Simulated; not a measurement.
An input for Na2BeF4

```yaml
crystal:
  lattice:
    - [5.559, 0.0, 0.0]
    - [0.0, 8.0703, 0.0]
    - [-4.2739347105, 0.0, 7.8047128866]
  atoms:
    - { symbol: Na, position: [0.9094, 0.1565, 0.6247] }
    - { symbol: Na, position: [0.0906, 0.6565, 0.8753] }
    - { symbol: Na, position: [0.0906, 0.8435, 0.3753] }
    - { symbol: Na, position: [0.9094, 0.3435, 0.1247] }
    - { symbol: Na, position: [0.6446, 0.0136, 0.8631] }
    - { symbol: Na, position: [0.3554, 0.5136, 0.6369] }
    - { symbol: Na, position: [0.3554, 0.9864, 0.1369] }
    - { symbol: Na, position: [0.6446, 0.4864, 0.3631] }
    - { symbol: Be, position: [0.254, 0.302, 0.9614] }
    - { symbol: Be, position: [0.746, 0.802, 0.5386] }
    - { symbol: Be, position: [0.746, 0.698, 0.0386] }
    - { symbol: Be, position: [0.254, 0.198, 0.4614] }
    - { symbol: F, position: [0.7127, 0.5705, 0.8998] }
    - { symbol: F, position: [0.2873, 0.0705, 0.6002] }
    - { symbol: F, position: [0.2873, 0.4295, 0.1002] }
    - { symbol: F, position: [0.7127, 0.9295, 0.3998] }
    - { symbol: F, position: [0.0148, 0.1818, 0.9314] }
    - { symbol: F, position: [0.9852, 0.6818, 0.5686] }
    - { symbol: F, position: [0.9852, 0.8182, 0.0686] }
    - { symbol: F, position: [0.0148, 0.3182, 0.4314] }
    - { symbol: F, position: [0.1777, 0.3923, 0.793] }
    - { symbol: F, position: [0.8223, 0.8923, 0.707] }
    - { symbol: F, position: [0.8223, 0.6077, 0.207] }
    - { symbol: F, position: [0.1777, 0.1077, 0.293] }
    - { symbol: F, position: [0.4858, 0.805, 0.98] }
    - { symbol: F, position: [0.5142, 0.305, 0.52] }
    - { symbol: F, position: [0.5142, 0.195, 0.02] }
    - { symbol: F, position: [0.4858, 0.695, 0.48] }
kpoints:
  mp_grid: { grid: [5, 3, 3] }
scf:
  occupations: { method: fermi_dirac, width: 0.3 }
  n_extra_bands: 0
  max_iter: 60
hamiltonian:
  xc: pbe
  pseudopotentials: { kind: paw }
output:
  forces: true
  stress: true
  populations: true
  efg:
    quadrupole_moments_barn: { Na: 0.104, Be: 0.05288 }
    contact_densities: true
```

```sh
dft run input.yaml --threads 1 --pin off --max-ram 3072MiB --backend cpu --events-out ev --progress --plain --runs-dir out
```

Q: Does this calculation finish, and if not, why?

A: The input was rejected before any iteration. The input holds no extra empty bands under a smearing of 0.3 eV. The program says:

```
Error: inconsistent input (scf.n_extra_bands, scf.occupations.method): n_bands = 96 leaves no empty band above the 96 bands per channel that the deck's 192 electrons occupy, and the occupations search for the Fermi level (a smearing at a finite width, or tetrahedra): a level found among occupied bands alone can fill a metal as an insulator; raise scf.n_extra_bands until at least 97 bands are solved (omitted, it auto-derives to 133) (see scf.n_extra_bands in the input reference)
```

Against a sound input the change was `scf.n_extra_bands`: not typed → 0; `scf.occupations`: {method: fermi_dirac, width: 0.02} → {method: fermi_dirac, width: 0.3}; `scf.max_iter`: not typed → 60.

With the sound settings the run converges and gives V_zz (10²¹ V/m²) Na1 0.58 (η 0.71), Na5 0.44 (η 0.84), Be 0.077 (η 0.64), F13 5.23 (η 0.05), F17 5.32 (η 0.13), F21 4.99 (η 0.34), among others; a site carries the number of its first atom in the input. The largest force is 0.4 eV/Å, so the atoms aren't at the calculated equilibrium and relaxing them would move these values.
